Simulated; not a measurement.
# CsI (Pm-3m), a film clamped to a substrate

Theory: DFT r2SCAN, scalar-relativistic, plane waves, PAW. Settings: plane waves to 500 eV, k-mesh 6×6×6 (Γ-centred), Gaussian smearing 0.05 eV. Spin–orbit coupling is left out, which matters for the heavy elements here. No spin polarisation. Energies are free energies at this smearing, counted from the undisturbed cell; pressure is positive in compression.

The undisturbed cell (as given, not relaxed at this level; it stands at 0.4 GPa):

```
Cs I
1.0
     4.56670    0.00000    0.00000
     0.00000    4.56670    0.00000
     0.00000    0.00000    4.56670
Cs I
1 1
Direct
  0.00000 0.00000 0.00000
  0.50000 0.50000 0.50000
```

The cell (2 atoms, V0 = 95.24 Å³) is strained by p along both x and y and by q along z, fractional coordinates fixed. τp = (1/V0) ∂E/∂p = (σxx + σyy)(1 + p)(1 + q) and τq = (1/V0) ∂E/∂q = σzz(1 + p)², with tension positive.

| p | q | ΔE (meV/atom) | τp (GPa) | τq (GPa) |
| --- | --- | --- | --- | --- |
| 0.000 | 0.000 | 0.00 | -0.76 | -0.38 |
| -0.040 | 0.000 | 26.88 | -3.93 | -1.16 |
| 0.040 | 0.000 | 5.61 | 1.58 | 0.08 |
| 0.000 | -0.040 | 11.19 | -1.43 | -1.55 |
| 0.000 | 0.040 | 1.41 | -0.22 | 0.59 |

Q: Get the second derivatives of the energy density.

A: Central differences give A = ∂τp/∂p = 69 GPa (C11 + C22 + 2 C12), C = ∂τq/∂q = 26.7 GPa (C33) and the cross term B = ∂τq/∂p = 15.5 GPa (C13 + C23); ∂τp/∂q = 15.1 GPa must equal B, and any difference shows higher-order terms. Steps this large leave an error of some per cent of A or C in all of these, which can swamp a small B. The ions are clamped. In a cubic crystal C11 = C = 26.7, C12 = B/2 = 7.7 GPa and A should be 2(C11 + C12) = 69 GPa; the bulk modulus is (C11 + 2 C12)/3 = 14.0 GPa.

Q: A film of this crystal grows with z along the normal on a substrate that imposes p. How does its thickness respond, and what does the misfit cost?

A: Count p and q from the stress-free cell. A free surface needs τq = 0, so q = −(B/C) p = -0.58 p. The energy density left is (A − B²/C) p²/2 = M p², with the biaxial modulus M = 29.9 GPa; a misfit of 1 % costs 0.89 meV/atom, against 1.02 meV/atom if the thickness were held.

At p = 0.080 the energies along q are 52.2 (q = -0.080), 37.0 (q = -0.040), 35.0 (q = 0.000), 43.3 (q = 0.040), 59.8 (q = 0.080) meV/atom.

Q: Does the linear rule hold at this misfit?

A: A parabola through the lowest point and its neighbours has its minimum at q = -0.012, 34.5 meV/atom. With the stress left in the starting cell, τp0 and τq0, linear elasticity gives q = −(τq0 + Bp)/C = -0.032 and E = V0(τp0 p + τq0 q + Ap²/2 + Bpq + Cq²/2)/N = 43.3 meV/atom. The energies differ by more than a tenth, so the quadratic law fails here: the gap holds the anharmonic part, with some error from the wide steps. Cubic terms also shift the vertex of so wide a parabola.

Run times: 25 of the runs behind this (r2SCAN single point; inputs of 2 atoms) took 4.7 to 12 s of wall time each (median 10 s), on one thread of Arm Neoverse V1. Launch command: `dft run input.yaml --threads 1 --pin off --max-ram 2560MiB --backend cpu --events-out ev --progress --plain --runs-dir out`. The hosts were shared with other jobs. The program was a development build.
